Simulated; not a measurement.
# Electric field gradients in TlI

```xyz
4
Lattice="2.2910 -6.4600 0.0000 2.2910 6.4600 0.0000 0.0000 0.0000 5.2510" Properties=species:S:1:pos:R:3 pbc="T T T"
Tl    2.2910   -1.3954    1.3128
Tl    2.2910    1.3954    3.9383
I     2.2910   -4.7378    1.3128
I     2.2910    4.7378    3.9383
```

Atoms are numbered in the order listed.

The cell is COD entry 9008981, as deposited and not checked against the literature; nothing was relaxed.

Levels of theory: DFT, PBE, all-electron PAW with datasets made for the crystal, scalar-relativistic; DFT, PBE, PAW with the program's default frozen-core files, scalar-relativistic.

For the crystal-made all-electron datasets (AE datasets): a Γ-centred 7×7×6 k mesh, Fermi–Dirac smearing of 0.03 eV, cutoff 240 eV (chosen by the program for this cell), no spin polarisation. PAW takes a cutoff of 420 eV at this cell. The runs share mesh, smearing and spin set-up.

Spin–orbit coupling is left out, which moves gradients at and beside heavy atoms by some per cent and at worst by a factor of two.

Vzz is the principal value of largest size of the traceless field-gradient tensor, in 10²¹ V/m², and η = (Vxx − Vyy)/Vzz with |Vzz| ≥ |Vyy| ≥ |Vxx|.

| site | site symmetry | Vzz (η), AE datasets | Vzz (η), PAW |
| --- | --- | --- | --- |
| Tl1 | m2m | 2.41 (η = 0.16) | 2.38 (η = 0.14) |
| I3 | m2m | 2.43 (η = 0.19) | 2.42 (η = 0.19) |

The Cartesian tensor at I3 from AE datasets, in 10²¹ V/m²:

```
-1.45  0.00  0.00
 0.00 -0.98  0.00
 0.00  0.00  2.43
```

Taking Q(I-127) = -0.696 b, what quadrupole coupling constant follows at I3 from AE datasets?

Cq = eQVzz/h = 24.180 MHz × -0.696 × (2.43) = -40.9 MHz.

Of two timed runs behind this (inputs of 4 atoms), the shorter took 40 s of wall time and the longer 44 s, on one thread (processor not recorded). The program was a development build.
